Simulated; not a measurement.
BaCd2As2 (P-3m1) from a database of computed structures, relaxed with r2SCAN in a plane-wave code. The symmetry is P-3m1 (No. 164, trigonal); conventional cell a = 4.549 Å, c = 7.734 Å, 27.72 Å³ an atom. Ba has 6 As at 3.33 Å; Cd has 4 As at 2.75–2.82 Å; As has 4 Cd at 2.75–2.82 Å and 3 Ba at 3.33 Å.

The axes x, y and z are those of this cell:
```
Ba Cd As
1.0
     4.54866    0.00000    0.00000
    -2.27433    3.93925    0.00000
     0.00000    0.00000    7.73378
Ba Cd As
1 2 2
Direct
  0.00000 0.00000 0.00000
  0.66667 0.33333 0.37089
  0.33333 0.66667 0.62911
  0.66667 0.33333 0.73576
  0.33333 0.66667 0.26424
```

Unstrained: The r2SCAN gap is indirect, 0.715 eV (Γ to A), below the direct gap of 0.718 eV at Γ. Least and direct gap differ so little that the kind isn't settled. A second conduction valley, at Γ, lies only 3 meV higher, so their order isn't settled. The HSE06 gap is direct at Γ: 0.917 eV. Meshes: r2SCAN 6×6×4, HSE06 6×6×2. Strains are changes of length per length. After each strain the atoms were relaxed again with r2SCAN within the symmetry that the strain leaves, so tilts or polar shifts that break it weren't tested; points keep the names that they have in the unstrained zone. Spin-unpolarised throughout; all numbers are computed.

Q: Apply isotropic +0.93 % on every length. How far does the gap move, against the unstrained cell?

A: r2SCAN: the gap goes from 0.715 to 0.626 eV (-0.089 eV); the edges move from Γ → A to Γ; least and direct gap lie within 0.04 eV, so its kind isn't settled; with r2SCAN the top three valence levels at Γ, grouped 2+1 from the top over 115 meV, become 2+1 over 93 meV. HSE06: the gap goes from 0.917 to 0.815 eV (-0.102 eV). The r2SCAN energy rises by 3.4 meV an atom.

Q: Estimate what uniaxial +0.3 % along y, other directions held does to the gap.

A: r2SCAN: the gap goes from 0.715 to 0.696 eV (-0.019 eV); with r2SCAN the top three valence levels at Γ, grouped 2+1 from the top over 115 meV, become 1+1+1 over 114 meV. HSE06: the gap goes from 0.917 to 0.901 eV (-0.016 eV). The r2SCAN energy rises by 0.1 meV an atom.

Q: Estimate what uniaxial -5.56 % along z, other directions held does to the gap.

A: r2SCAN: the gap goes from 0.715 to 0.643 eV (-0.072 eV); the edges go from Γ → A to Γ → Γ–A (0.59); with r2SCAN the top three valence levels at Γ, grouped 2+1 from the top over 115 meV, become 1+2 over 19 meV. HSE06: the gap goes from 0.917 to 0.950 eV (+0.033 eV); it turns from direct (Γ) to indirect (Γ → Γ–A (0.59)). The r2SCAN energy rises by 24.9 meV an atom.

Spin-orbit coupling is left out.

Where an edge lies off the special points, it is a point of the mesh or the k point where a search put PBE's edge or least direct gap, reused for the other functionals, whose own edges may lie a little apart.

The meshes of the hybrids are coarse, so their gaps aren't converged to the digits shown.

The splittings at Γ are without spin-orbit coupling, which regroups them where it is of like size or larger.

Wall-clock times with 5 atoms in the input: r2SCAN single point (4 runs), 11 to 20 s each; HSE06 single point (4 runs), 3.2 to 4.5 min each. They ran on 4 threads of Arm Neoverse N1. Launch command: `dft run input.yaml --threads 4 --pin off --max-ram 4608MiB --backend cpu --events-out ev --progress --plain --runs-dir out`. This isn't a like-for-like benchmark. The hosts were shared with other jobs. The program was a development build.
